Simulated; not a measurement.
## Relativity in InTe

```
In Te
1.0
     0.00000    2.88500    2.88500
     2.88500    0.00000    2.88500
     2.88500    2.88500    0.00000
In Te
1 1
Direct
  0.00000 0.00000 0.00000
  0.50000 0.50000 0.50000
```

Atoms are numbered in the order listed.

Conventional cell: a = 5.770 Å, b = 5.770 Å, c = 5.770 Å, α = 90.00°, β = 90.00°, γ = 90.00°. In (atom 1) is surrounded by 6 Te at 2.88 Å. Te (atom 2) has 6 In at 2.88 Å as nearest neighbours.

The geometry is COD entry 1537681, unchecked; take it as a test cell.

One fixed cell is solved with PBE by all-electron LAPW under different relativistic treatments. Pressure is positive in compression.

Settings: a Γ-centred 10×10×10 k mesh, Fermi–Dirac smearing of 0.03 eV, basis error target 0.5 meV/atom, no spin polarisation.

```tsv
setting	P (GPa)
scalar-relativistic	19.72
non-relativistic	?
with spin–orbit coupling	19.77
scalar-relativistic, inner shells corrected to Dirac	19.73
```

Problem. Give the missing entry: row "non-relativistic", column "P (GPa)".

Solution. 22.11.

Cost: 4 timed runs behind this (inputs of 2 atoms) needed 15 s to 2.8 min of wall time each, on one thread (processor not recorded). The program was a development build.
